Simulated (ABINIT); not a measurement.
# SnS (Cmcm) in ABINIT: convergence with k mesh

Aim: find how far k mesh must go before the results for SnS settle, at LDA. This setting moves, with any that are tied to it; all else stays.

Everything below comes from runs of ABINIT 10.8.3 (patched build). Logs are shortened: lines on timing, memory, paths and dates and some standing lists are left out, and cuts for length are marked. The log counts tension as positive stress, the text compression.

### Step 1. The structure

The structure is orthorhombic, space group Cmcm (No. 63). Conventional cell: a = 4.148 Å, b = 11.480 Å, c = 4.177 Å, α = 90.00°, β = 90.00°, γ = 90.00°. Sn (site symmetry m2m) is surrounded by 5 S at 2.63 to 2.96 Å. Around S (site symmetry m2m) lie 5 Sn at 2.63 to 2.96 Å.

Measurements of this composition are mostly on another form, of space group No. 62.

### Step 2. With k mesh 1 × 1 × 1

run.abi reads:

```
# Pseudopotentials
pp_dirpath "./"
pseudos "Sn.LDA_PW-JTH.xml, S.LDA_PW-JTH.xml"

# Structure
acell 6.1032021104 6.1032021104 4.177 Angstrom
rprim
     0.3398216154    -0.9404899094     0.0000000000
     0.3398216154     0.9404899094     0.0000000000
     0.0000000000     0.0000000000     1.0000000000
ntypat 2
znucl 50 16
natom 4
typat 1 1 2 2
xred
     0.1200000000     0.8800000000     0.7500000000
     0.8800000000     0.1200000000     0.2500000000
     0.3490000000     0.6510000000     0.7500000000
     0.6510000000     0.3490000000     0.2500000000
chkprim 0
chksymtnons 0
tolsym 1.0e-6

# Plane-wave basis
ecut 22.0
pawecutdg 44.0

# k points
kptopt 1
ngkpt 1 1 1
nshiftk 1
shiftk 0.0 0.0 0.0

# Exchange and correlation
ixc 7

# Bands and occupations
nband 24
occopt 3
tsmear 0.00367493

# SCF cycle
nstep 100
tolvrs 1.0e-9

# Output
iomode 3
prtwf 0
prtden 0
prteig 0
prtebands 0
enunit 1
```

Potentials or basis: JTH PAW LDA v2.0.

The run is started by

```sh
$ abinit run.abi > log 2>&1
```

It took 4 s on 1 thread of Arm Neoverse V2, shared host; peak memory 0.12 GiB.

Results (log left out):

* Free energy: -4368.2733 eV
* Pressure: -0.9 GPa
* Largest force: 2.889 eV/Å
* Band gap on the k mesh: 4.13 eV, direct
* Valence electrons inside the program's atomic spheres: Sn 11.81; S 3.56

### Step 3. With k mesh 2 × 2 × 2

Changes to run.abi since step 2:

```diff
@@ -29,3 +29,3 @@
 kptopt 1
-ngkpt 1 1 1
+ngkpt 2 2 2
 nshiftk 1
```

Potentials or basis: JTH PAW LDA v2.0.

The run is started by

```sh
$ abinit run.abi > log 2>&1
```

It took 12 s on 1 thread of Arm Neoverse V2, shared host; peak memory 0.12 GiB.

The run converged. Its results:

```
Free energy                                           : -4367.6507 eV
Pressure                                              : -4.1 GPa
Largest force                                         : 1.258 eV/Å
Band gap on the k mesh                                : 0.73 eV, indirect (least direct gap 1.05 eV)
Valence electrons inside the program's atomic spheres : Sn 11.77; S 3.52
```

### Step 4. With k mesh 3 × 3 × 3

Changes to run.abi since step 3:

```diff
@@ -29,3 +29,3 @@
 kptopt 1
-ngkpt 2 2 2
+ngkpt 3 3 3
 nshiftk 1
```

The run is started by

```sh
$ abinit run.abi > log 2>&1
```

It took 24 s on 1 thread of Arm Neoverse V2, shared host; peak memory 0.13 GiB.

Results (log left out):

- Free energy: -4368.3527 eV
- Pressure: -5.6 GPa
- Largest force: 0.581 eV/Å
- Band gap on the k mesh: 1.04 eV, direct
- Valence electrons inside the program's atomic spheres: Sn 11.78; S 3.51

### Step 5. With k mesh 4 × 4 × 4

Changes to run.abi since step 4:

```diff
@@ -29,3 +29,3 @@
 kptopt 1
-ngkpt 3 3 3
+ngkpt 4 4 4
 nshiftk 1
```

The run is started by

```sh
$ abinit run.abi > log 2>&1
```

Wall time 60 s (1 thread of Arm Neoverse V2, shared host); peak memory 0.16 GiB.

It converged, with:

- Free energy: -4368.3916 eV
- Pressure: -5.7 GPa
- Largest force: 0.581 eV/Å
- Band gap on the k mesh: 0.77 eV, indirect (least direct gap 1.12 eV)
- Valence electrons inside the program's atomic spheres: Sn 11.78; S 3.51

### Step 6. With k mesh 5 × 5 × 5

Changes to run.abi since step 5:

```diff
@@ -29,3 +29,3 @@
 kptopt 1
-ngkpt 4 4 4
+ngkpt 5 5 5
 nshiftk 1
```

Potentials or basis: JTH PAW LDA v2.0.

The run is started by

```sh
$ abinit run.abi > log 2>&1
```

Run time: 86 s. Hardware: 1 thread of Arm Neoverse V2, shared host; peak memory 0.17 GiB.

It converged, with:

```
Free energy                                           : -4368.3670 eV
Pressure                                              : -5.7 GPa
Largest force                                         : 0.546 eV/Å
Band gap on the k mesh                                : 0.94 eV, indirect (least direct gap 1.19 eV)
Valence electrons inside the program's atomic spheres : Sn 11.78; S 3.51
```

### Step 7. With k mesh 6 × 6 × 6

Changes to run.abi since step 6:

```diff
@@ -29,3 +29,3 @@
 kptopt 1
-ngkpt 5 5 5
+ngkpt 6 6 6
 nshiftk 1
```

The run is started by

```sh
$ abinit run.abi > log 2>&1
```

Wall time 2.6 min (1 thread of Arm Neoverse V2, shared host); peak memory 0.23 GiB.

The run converged. Its results:

* Free energy: -4368.3670 eV
* Pressure: -5.7 GPa
* Largest force: 0.555 eV/Å
* Band gap on the k mesh: 0.57 eV, indirect (least direct gap 0.62 eV)
* Valence electrons inside the program's atomic spheres: Sn 11.78; S 3.51

### Step 8. With k mesh 8 × 8 × 8

Changes to run.abi since step 7:

```diff
@@ -29,3 +29,3 @@
 kptopt 1
-ngkpt 6 6 6
+ngkpt 8 8 8
 nshiftk 1
```

Potentials or basis: JTH PAW LDA v2.0.

The run is started by

```sh
$ abinit run.abi > log 2>&1
```

run.abo:

```text
.Version 10.8.3 of ABINIT
 Symmetries : space group Cm c m (# 63); Bravais oC (1-face-center ortho.)
================================================================================
 Values of the parameters that define the memory need of the present run
     intxc =       0    ionmov =       0      iscf =      17    lmnmax =      18
     lnmax =       6     mgfft =      50  mpssoang =       3    mqgrid =    3001
     natom =       4  nloc_mem =       2    nspden =       1   nspinor =       1
    nsppol =       1      nsym =       8    n1xccc =       1    ntypat =       2
    occopt =       3   xclevel =       1
       mpw =        3335          nfft =       90000          nkpt =         105
 PAW method is used; the additional fine FFT grid is defined by:
   mgfftf=        72    nfftf =    248832
================================================================================
================================================================================

--------------------------------------------------------------------------------
------------- Echo of variables that govern the present computation ------------
--------------------------------------------------------------------------------
 -outvars: echo values of preprocessed input variables --------
            acell      1.1533380480E+01  1.1533380480E+01  7.8933860279E+00 Bohr
              amu      1.18710000E+02  3.20660000E+01
          chkprim           0
      chksymtnons           0
             ecut      2.20000000E+01 Hartree
           enunit           1
                       outvar_i_n : Printing only first  50 k-points.
              ixc           7
                       outvar_i_n : Printing only first  50 k-points.
         kptrlatt        8    0    0      0    8    0      0    0    8
          kptrlen      6.27086718E+01
            natom           4
            nband          24
            ngfft          50      50      36
          ngfftdg          72      72      48
             nkpt         105
            nstep         100
             nsym           8
           ntypat           2
                       prtocc : prtvol=0, do not print more k-points.
           occopt           3
        pawecutdg      4.40000000E+01 Hartree
           prtden           0
        prtebands           0
           prteig           0
            prtwf           0
            rprim      3.3982161540E-01 -9.4048990940E-01  0.0000000000E+00
                       3.3982161540E-01  9.4048990940E-01  0.0000000000E+00
                       0.0000000000E+00  0.0000000000E+00  1.0000000000E+00
          spgroup          63
           tolsym      1.00000000E-06
           tolvrs      1.00000000E-09
           tsmear      3.67493000E-03 Hartree
            typat      1  1  2  2
           useylm           1
                       outvars : Printing only first  50 k-points.
           xangst      2.0740000003E+00  4.3623999999E+00  3.1327500000E+00
                       2.0740000003E+00 -4.3623999999E+00  1.0442500000E+00
                       2.0740000003E+00  1.7334800000E+00  3.1327500000E+00
                       2.0740000003E+00 -1.7334800000E+00  1.0442500000E+00
            xcart      3.9192919856E+00  8.2437412515E+00  5.9200395209E+00
                       3.9192919856E+00 -8.2437412515E+00  1.9733465070E+00
[... 157 lines left out ...]
    3      0.00000000000000     0.00297229928679     0.00000000000000
    4      0.00000000000000    -0.00297229928679     0.00000000000000
 frms,max,avg= 4.5285844E-03 1.0687090E-02   0.000E+00  0.000E+00  0.000E+00 h/b

 cartesian forces (eV/Angstrom) at end:
    1     -0.00000000000000    -0.54955227621174    -0.00000000000000
    2      0.00000000000000     0.54955227621174     0.00000000000000
    3      0.00000000000000     0.15284177458893     0.00000000000000
    4      0.00000000000000    -0.15284177458893     0.00000000000000
 frms,max,avg= 2.3286917E-01 5.4955228E-01   0.000E+00  0.000E+00  0.000E+00 e/A
 length scales= 11.533380479718 11.533380479718  7.893386027917 bohr
              =  6.103202110400  6.103202110400  4.177000000000 angstroms
 Fermi (or HOMO) energy (eV) =   5.35094   Average Vxc (eV)= -10.09402
 Eigenvalues (   eV  ) for nkpt= 105  k points:
 kpt#   1, nband= 24, wtk=  0.00195, kpt=  0.0000  0.0000  0.0000 (reduced coord)
 -16.09460  -16.09318  -16.07330  -16.07185  -16.06775  -16.05255  -16.02922  -16.02635
 -16.02153  -15.98409   -8.28596   -6.55619   -0.89663   -0.57763    0.59821    1.63411
   2.07544    2.91522    3.40287    4.53155    8.87065    8.88779    9.08693    9.40495
 prteigrs : prtvol=0 or 1, do not print more k-points.

--- !EnergyTerms
iteration_state     : {dtset: 1, }
comment             : Components of total free energy in Hartree
kinetic             :  3.22392157803669E+01
hartree             :  5.46239621035496E+01
xc                  : -2.09231429446074E+01
Ewald energy        : -1.12436814269286E+02
psp_core            :  3.27715061617844E+00
local_psp           : -1.53439457091174E+02
PAW spherical_terms :  3.61245370658480E+01
internal            : -1.60534548739124E+02
'-kT*entropy'       : -3.91527957219315E-05
total_energy        : -1.60534587891920E+02
total_energy_eV     : -4.36836867696642E+03
...

--- !EnergyTermsDC
iteration_state     : {dtset: 1, }
comment             : '"Double-counting" decomposition of free energy'
band_energy         : -1.18797242929527E+01
Ewald energy        : -1.12436814269286E+02
psp_core            :  3.27715061617844E+00
xc_dc               : -5.88721463606924E+01
PAW spherical_terms :  1.93769834656770E+01
internal            : -1.60534550841075E+02
'-kT*entropy'       : -3.91527957219315E-05
total_energy_dc     : -1.60534589993871E+02
total_energy_dc_eV  : -4.36836873416342E+03
...

--- !EnergyTermsWithPAWCore
iteration_state     : {dtset: 1, }
comment             : 'Components of total free energy, including PAW core contributions'
Total energy        : -1.31401242235906E+04
Total energy DC     : -1.31401242256925E+04
Total energy (eV)   : -3.57560995568295E+05
Total energy DC (eV): -3.57560995625492E+05
...

 Cartesian components of stress tensor (hartree/bohr^3)
  sigma(1 1)=  2.10323563E-04  sigma(3 2)=  0.00000000E+00
  sigma(2 2)=  1.62724099E-04  sigma(3 1)=  0.00000000E+00
  sigma(3 3)=  2.10488790E-04  sigma(2 1)=  0.00000000E+00

-Cartesian components of stress tensor (GPa)         [Pressure= -5.7227E+00 GPa]
- sigma(1 1)=  6.18793285E+00  sigma(3 2)=  0.00000000E+00
- sigma(2 2)=  4.78750828E+00  sigma(3 1)=  0.00000000E+00
- sigma(3 3)=  6.19279401E+00  sigma(2 1)=  0.00000000E+00

== END DATASET(S) ==============================================================
================================================================================

 -outvars: echo values of variables after computation  --------
            acell      1.1533380480E+01  1.1533380480E+01  7.8933860279E+00 Bohr
           etotal     -1.6053458999E+02
            fcart     -9.4111308571E-19 -1.0687090248E-02 -4.7970951017E-30
                       5.5890202432E-20  1.0687090248E-02  1.5990317006E-30
                       6.6757561184E-19  2.9722992868E-03  1.5990317006E-30
                       2.1764727144E-19 -2.9722992868E-03  1.5990317006E-30
            rprim      3.3982161540E-01 -9.4048990940E-01  0.0000000000E+00
                       3.3982161540E-01  9.4048990940E-01  0.0000000000E+00
                       0.0000000000E+00  0.0000000000E+00  1.0000000000E+00
           strten      2.1032356253E-04  1.6272409894E-04  2.1048879018E-04
                       0.0000000000E+00  0.0000000000E+00  0.0000000000E+00
           xangst      2.0740000003E+00  4.3623999999E+00  3.1327500000E+00
                       2.0740000003E+00 -4.3623999999E+00  1.0442500000E+00
                       2.0740000003E+00  1.7334800000E+00  3.1327500000E+00
                       2.0740000003E+00 -1.7334800000E+00  1.0442500000E+00
             xred      1.2000000000E-01  8.8000000000E-01  7.5000000000E-01
                       8.8000000000E-01  1.2000000000E-01  2.5000000000E-01
                       3.4900000000E-01  6.5100000000E-01  7.5000000000E-01
                       6.5100000000E-01  3.4900000000E-01  2.5000000000E-01
 Calculation completed.
```

It took 5.3 min on 1 thread of Arm Neoverse V2, shared host; peak memory 0.34 GiB.

Results:

```yaml
Free_energy: -4368.3687 eV
Pressure: -5.7 GPa
Largest_force: 0.550 eV/Å
Band_gap_on_the_k_mesh: 0.69 eV, indirect (least direct gap 1.10 eV)
Valence_electrons_inside_the_program's_atomic_spheres: Sn 11.78; S 3.51
```

### Step 9. The series at a glance

```
   k mesh  energy less the tightest run, at zero smearing (meV/atom)  pressure (GPa)  largest force (eV/Å)  gap on the mesh (eV)  SCF cycles  CPU time (s)  peak memory (GiB)
1 × 1 × 1                                                      23.73           -0.90                 2.889                 4.131          12             4               0.12
2 × 2 × 2                                                     180.69           -4.06                 1.258                 0.726          11            12               0.12
3 × 3 × 3                                                       4.28           -5.57                 0.581                 1.041          10            24               0.13
4 × 4 × 4                                                      -5.64           -5.74                 0.581                 0.770          11            60               0.16
5 × 5 × 5                                                       0.47           -5.74                 0.546                 0.936          11            86               0.17
6 × 6 × 6                                                       0.53           -5.71                 0.555                 0.572          11           160               0.23
8 × 8 × 8                                                       0.00           -5.72                 0.550                 0.688          11           320               0.34
```

Against the tightest run, the energy stays within 1 meV/atom from 5 × 5 × 5 on; the pressure stays within 0.1 GPa from 4 × 4 × 4 on. Not settled before the last step: the largest force (to 0.005 eV/Å), the gap on the mesh (to 0.01 eV). Meshes of other sizes hit other points, so gaps and Fermi surfaces needn't settle smoothly. The tightest run that finished is the yardstick and may itself not be fully converged.

Caveats: spin-orbit coupling is left out, which moves the levels of the heavy elements; the cell was measured hot, at 905 K.
